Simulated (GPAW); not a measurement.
Set up this calculation in GPAW 26.7.0, as an ASE script.

```yaml
Task: relaxation of cell and atoms
Functional: PBEsol
Dispersion: D3(BJ)+ATM
Potentials_or_basis: PAW data sets generated in the run's folder for this functional
Cutoff: 600 eV
Basis: pw
k_mesh: 6 × 6 × 6
Occupations: fermi-dirac, width 0.05 eV
Spin: collinear spin, ferromagnetic start
Starting_moments: "[0.0, 1.0, 1.0, 1.0] μB"
Maxiter: 150
Optimizer: BFGS
Fmax: 0.02 eV/Å
Max_steps: 60
Convergence: density=1e-05 forces=0.0001
```

Ni3Ge:

```
CELL_PARAMETERS angstrom
3.53033 0.00000 0.00000
0.00000 3.53033 0.00000
0.00000 0.00000 3.53033
ATOMIC_POSITIONS crystal
Ge 0.00000 0.00000 0.00000
Ni 0.50000 0.50000 0.00000
Ni 0.00000 0.50000 0.50000
Ni 0.50000 0.00000 0.50000
```

The cell comes from a database or a generator and needn't be the stable form of this composition.

The input as run:

run.py

```python
from ase import Atoms
from ase.calculators.mixing import SumCalculator
from ase.filters import FrechetCellFilter
from ase.io import write
from ase.optimize import BFGS
from dftd3.ase import DFTD3
from gpaw import GPAW, PW, setup_paths

setup_paths.insert(0, '.')

atoms = Atoms(['Ge', 'Ni', 'Ni', 'Ni'],
              cell=[[3.5303341067, 0.0, 0.0],
                    [0.0, 3.5303341067, 0.0],
                    [0.0, 0.0, 3.5303341067]],
              scaled_positions=[[0.0, 0.0, 0.0],
                                [0.5, 0.5, 0.0],
                                [0.0, 0.5, 0.5],
                                [0.5, 0.0, 0.5]],
              pbc=True)
atoms.set_initial_magnetic_moments([0.0, 1.0, 1.0, 1.0])

calc = GPAW(mode=PW(600),
            xc='PBEsol',
            kpts={'size': (6, 6, 6), 'gamma': True},
            occupations={'name': 'fermi-dirac', 'width': 0.05},
            nbands=45,
            convergence={'density': 1e-05, 'forces': 0.0001},
            maxiter=150,
            txt='gpaw.txt')
atoms.calc = SumCalculator([calc, DFTD3(damping='d3bj', params_tweaks=dict(method='pbesol', atm=True))])
opt = BFGS(FrechetCellFilter(atoms), trajectory='relax.traj', logfile='-')
done = opt.run(fmax=0.02, steps=60)
calc.write('gs.gpw')
write('result.traj', atoms)
print('Converged:', done)
print('Cell:', atoms.cell.cellpar().round(4))
print('Volume:', round(atoms.get_volume(), 4))
print(atoms.get_scaled_positions().round(5))
```

Potentials or basis: PAW data sets generated in the run's folder for this functional, pw.

The run is started by

```sh
$ gpaw-setup -f PBEsol Ge Ni
$ OMP_NUM_THREADS=1 python run.py
```

It gave:

The relaxed volume is 10.83 Å³/atom and the relaxed cell is a = 3.512 Å, b = 3.512 Å, c = 3.512 Å, α = 90.00°, β = 90.00°, γ = 90.00°. The space group after relaxing (to 0.05 Å) is Pm-3m (No. 221), the energy gained by relaxing is 1.9 meV/atom and the ionic steps are 3. The pressure after relaxing is 0.1 GPa. The band gap on the k mesh is none (metal or under the smearing width). The net moment is 0.00 μB per cell and the dispersion energy per atom is -0.397 eV.

Caveat: each step starts from the last one's moments, so a moment once lost doesn't come back; the stock nickel data set gives pressures a few GPa off other programs; the real-space grid changes only in steps as the cell moves; pairwise dispersion overbinds metals, which lowers pressure and volume.

Wall time 2.3 min on 1 thread of Arm Neoverse V1 (shared host), peak memory 0.3 GiB.
